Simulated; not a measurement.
# Na2S (P6_3/mmc): exact exchange against the cheap answer

The task here is to estimate one member of a computed series from the others.

Computed with an electronic-structure code (DFT at several levels, plane waves, PAW, unless a step's input says otherwise).

1 further run of the same task is left out (it didn't finish). Runs told in other sessions of the task aren't counted.

## The structure to begin with

It takes space group P6_3/mmc (No. 194, hexagonal). Conventional cell: a = 4.439 Å, b = 4.439 Å, c = 5.784 Å, α = 90.00°, β = 90.00°, γ = 120.00°. Na (site symmetry -3m) has 8 Na at 2.89 to 2.94 Å and 6 S at 2.94 Å in its first shell of neighbours. Around Na (site symmetry -6m2) lie 5 S at 2.56 to 2.89 Å and 6 Na at 2.94 Å. Around S (site symmetry -6m2) lie 11 Na at 2.56 to 2.94 Å.

Structure file:

```cif
data_structure
_symmetry_space_group_name_H-M 'P6_3/mmc'
_symmetry_Int_Tables_number 194
_cell_length_a 4.4387
_cell_length_b 4.4387
_cell_length_c 5.7842
_cell_angle_alpha 90.000
_cell_angle_beta 90.000
_cell_angle_gamma 120.000
_cell_volume 98.69
loop_
_atom_site_label
_atom_site_type_symbol
_atom_site_symmetry_multiplicity
_atom_site_Wyckoff_symbol
_atom_site_fract_x
_atom_site_fract_y
_atom_site_fract_z
_atom_site_occupancy
Na1 Na 2 a 0.00000 0.00000 0.00000 1
Na2 Na 2 d 0.33333 0.66667 0.75000 1
S1 S 2 c 0.33333 0.66667 0.25000 1
```

An earlier run on this cell at PBE gave 10.52 GPa at 16.449 Å³/atom (6×6×4 mesh), mesh gap 2.46 eV. The cell is compressed at this level.

All runs below keep this geometry.

Levels to run, all on a 4×4×2 mesh: PBE; PBE0 form (fraction 1/ε∞); PBE0 form (fraction 0.4); B3LYP. Hardware: 4 threads of Arm Neoverse V1, shared host.

The first run:

Contents of input.yaml:

```yaml
crystal:
  lattice:
    - [4.4386880047, 0.0, 0.0]
    - [-2.2193440023, 3.8440165716, 0.0]
    - [0.0, 0.0, 5.7841544225]
  atoms:
    - { symbol: Na, position: [0.0, 0.0, 0.0] }
    - { symbol: Na, position: [0.0, 0.0, 0.5] }
    - { symbol: Na, position: [0.3333333333, 0.6666666667, 0.75] }
    - { symbol: Na, position: [0.6666666667, 0.3333333333, 0.25] }
    - { symbol: S, position: [0.3333333333, 0.6666666667, 0.25] }
    - { symbol: S, position: [0.6666666667, 0.3333333333, 0.75] }
basis:
  ecutwfc: 420
  ecutrho_ratio: 4
kpoints:
  mp_grid: { grid: [4, 4, 2] }
hamiltonian:
  xc: pbe
scf:
  occupations: { method: gaussian, width: 0.05 }
output:
  forces: true
  stress: true
  eigenvalues: true
  populations: true
  write_density: true
  write_potential: true
  elf: true
  volumetric_format: npy
```

The run is started by

```bash
dft run input.yaml --threads 4 --pin off --max-ram 8192MiB --backend cpu --events-out ev --progress --plain --runs-dir out
```

Among the steps run: PBE; PBE0 form (fraction 1/ε∞); PBE0 form (fraction 0.4); B3LYP.

One of the session's tables, all rows but one given; the rest of the session is left out.

```
                    level  gap on the mesh (eV)  pressure (GPa)
                      PBE                  2.46            10.5
PBE0 form (fraction 1/ε∞)                  4.20             9.4
 PBE0 form (fraction 0.4)                  5.32             8.8
                    B3LYP                     ?               ?
```

**Question.** Estimate the row for B3LYP.

**Answer.** gap on the mesh (eV): 3.94; pressure (GPa): 10.6. In the column «gap on the mesh (eV)» it lies between PBE (2.46) and PBE0 form (fraction 1/ε∞) (4.20).

Against 2.46 eV at PBE, the runs with exact exchange give 3.94 (B3LYP) to 5.32 eV (PBE0 form (fraction 0.4)). Gaps are over this coarse mesh alone, and total energies of different levels can't be compared. The program warned that the SCF threshold is loose for the stress of this hybrid run.

Limits of these values: Warnings in the runs' records: stress exchange threshold loose, stress scf threshold loose.

Time and hardware: 5 timed runs behind this (inputs of 6 atoms) took 0.87 to 41 s of wall time each (median 9.2 s), on 4 threads of Arm Neoverse V1. Among them: PBE single point, 0.87 s; PBE fixed-volume relaxation, 4.3 s; B3LYP single point, 9.2 s. This isn't a like-for-like benchmark. The machines were shared with other jobs. The program was a development build.
